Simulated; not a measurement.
What does the program print for the nuclei with this input?

The cell is a computed structure from the Materials Project (it need not be an observed phase).

```yaml
crystal:
  lattice:
    - [4.3343599265, 2.5024438703, 7.3268650741]
    - [-4.3343599265, 2.5024438703, 7.3268650741]
    - [0.0, -5.0048877407, 7.3268650741]
  atoms:
    - { symbol: Li, position: [0.994633, 0.994633, 0.994633] }
    - { symbol: Ti, position: [0.854777, 0.854777, 0.854777] }
    - { symbol: Ti, position: [0.639696, 0.639696, 0.639696] }
    - { symbol: Ti, position: [0.35967, 0.35967, 0.35967] }
    - { symbol: Nb, position: [0.14381, 0.14381, 0.14381] }
    - { symbol: P, position: [0.249383, 0.543316, 0.965425] }
    - { symbol: P, position: [0.965425, 0.249383, 0.543316] }
    - { symbol: P, position: [0.543316, 0.965425, 0.249383] }
    - { symbol: P, position: [0.467595, 0.032592, 0.745055] }
    - { symbol: P, position: [0.032592, 0.745055, 0.467595] }
    - { symbol: P, position: [0.745055, 0.467595, 0.032592] }
    - { symbol: O, position: [0.718888, 0.496727, 0.861332] }
    - { symbol: O, position: [0.496727, 0.861332, 0.718888] }
    - { symbol: O, position: [0.076486, 0.723902, 0.939357] }
    - { symbol: O, position: [0.861332, 0.718888, 0.496727] }
    - { symbol: O, position: [0.421948, 0.564048, 0.785972] }
    - { symbol: O, position: [0.21375, 0.371847, 0.996646] }
    - { symbol: O, position: [0.939357, 0.076486, 0.723902] }
    - { symbol: O, position: [0.785972, 0.421948, 0.564048] }
    - { symbol: O, position: [0.564048, 0.785972, 0.421948] }
    - { symbol: O, position: [0.633037, 0.002053, 0.785482] }
    - { symbol: O, position: [0.282203, 0.060231, 0.919214] }
    - { symbol: O, position: [0.002053, 0.785482, 0.633037] }
    - { symbol: O, position: [0.996646, 0.21375, 0.371847] }
    - { symbol: O, position: [0.723902, 0.939357, 0.076486] }
    - { symbol: O, position: [0.371847, 0.996646, 0.21375] }
    - { symbol: O, position: [0.439186, 0.212936, 0.576172] }
    - { symbol: O, position: [0.212936, 0.576172, 0.439186] }
    - { symbol: O, position: [0.060231, 0.919214, 0.282203] }
    - { symbol: O, position: [0.785482, 0.633037, 0.002053] }
    - { symbol: O, position: [0.576172, 0.439186, 0.212936] }
    - { symbol: O, position: [0.137918, 0.279846, 0.504867] }
    - { symbol: O, position: [0.919214, 0.282203, 0.060231] }
    - { symbol: O, position: [0.504867, 0.137918, 0.279846] }
    - { symbol: O, position: [0.279846, 0.504867, 0.137918] }
kpoints:
  mp_grid: { grid: [3, 3, 3] }
scf:
  occupations: { method: fermi_dirac, width: 0.02 }
hamiltonian:
  xc: pbe
  pseudopotentials: { kind: paw }
output:
  forces: true
  stress: true
  populations: true
  efg:
    quadrupole_moments_barn: { Li: -0.0401, Ti: 0.247, Nb: -0.32, O: -0.02558 }
    contact_densities: true
  write_density: true
  write_potential: true
  elf: true
  volumetric_format: npy
```

```sh
dft run input.yaml --threads 1 --pin off --max-ram 2560MiB --backend cpu --events-out ev --progress --plain --runs-dir out
```

Of the output, the block on the nuclei alone is shown; the set-up, the SCF iterations, energies, forces and stress are cut. One atom of each set with nearly equal values is shown.

```
--- PAW observables at the nuclei: V_zz in 10²¹ V/m², potentials from the cell's mean, atoms counted from 1 ---
  atom   1  Li V_zz =    -0.059911   η = 0.0000   by run symmetry: allowed   C_q = +0.0581 MHz
            electrostatic potential = -165.361062 V   contact ρ = 94.132168 e/Å³
  atom   2  Ti V_zz =    -0.278697   η = 0.0000   by run symmetry: allowed   C_q = -1.6645 MHz
            electrostatic potential = -2520.788062 V   contact ρ = 56791.724019 e/Å³
  atom   3  Ti V_zz =    +0.902381   η = 0.0000   by run symmetry: allowed   C_q = +5.3894 MHz
            electrostatic potential = -2521.163920 V   contact ρ = 56792.171137 e/Å³
  atom   4  Ti V_zz =    +0.877371   η = 0.0000   by run symmetry: allowed   C_q = +5.2400 MHz
            electrostatic potential = -2521.016330 V   contact ρ = 56791.973689 e/Å³
  atom   5  Nb V_zz =    +0.082795   η = 0.0000   by run symmetry: allowed   C_q = -0.6406 MHz
            electrostatic potential = -6126.744378 V   contact ρ = 540930.568611 e/Å³
  atom   6  P  V_zz =    +2.226794   η = 0.2236   by run symmetry: allowed
            electrostatic potential = -1487.348506 V   contact ρ = 16006.814507 e/Å³
  atom   9  P  V_zz =    +1.774650   η = 0.7069   by run symmetry: allowed
            electrostatic potential = -1487.337698 V   contact ρ = 16006.785214 e/Å³
  atom  12  O  V_zz =    +9.907093   η = 0.0718   by run symmetry: allowed   C_q = -6.1278 MHz
            electrostatic potential = -619.332127 V   contact ρ = 2155.869659 e/Å³
  atom  14  O  V_zz =    +9.759290   η = 0.3392   by run symmetry: allowed   C_q = -6.0363 MHz
            electrostatic potential = -619.058032 V   contact ρ = 2155.894784 e/Å³
  atom  16  O  V_zz =    +9.599009   η = 0.1073   by run symmetry: allowed   C_q = -5.9372 MHz
            electrostatic potential = -619.270139 V   contact ρ = 2156.180642 e/Å³
  atom  17  O  V_zz =    +9.515972   η = 0.0132   by run symmetry: allowed   C_q = -5.8858 MHz
            electrostatic potential = -618.555195 V   contact ρ = 2155.878921 e/Å³
  atom  21  O  V_zz =    +9.866228   η = 0.0148   by run symmetry: allowed   C_q = -6.1025 MHz
            electrostatic potential = -618.979676 V   contact ρ = 2155.985463 e/Å³
  atom  22  O  V_zz =    +9.500040   η = 0.2450   by run symmetry: allowed   C_q = -5.8760 MHz
            electrostatic potential = -618.589035 V   contact ρ = 2155.828568 e/Å³
  atom  27  O  V_zz =    +9.578942   η = 0.0627   by run symmetry: allowed   C_q = -5.9248 MHz
            electrostatic potential = -619.220800 V   contact ρ = 2156.129334 e/Å³
  atom  32  O  V_zz =    +9.923303   η = 0.0858   by run symmetry: allowed   C_q = -6.1378 MHz
            electrostatic potential = -619.281203 V   contact ρ = 2155.811234 e/Å³
```

The run took 91 s of wall time (91 s of CPU time) and 1 GiB at its peak, on 1 thread of Arm Neoverse V2 (aarch64; 8 cores open to the job, memory cap 2.5 GiB, no GPU), a shared host with a load of 0.3 a core.

The largest force is 0.6 eV/Å, so the atoms aren't at the calculated equilibrium and relaxing them would move these values. Without spin–orbit coupling (the program notes it for Nb) the gradients can shift by some per cent, and by up to a factor of two, as the program warns. With these PAW files V_zz is typically within 2 to 3 % of all-electron values, but misses above 10 % occur on Li.
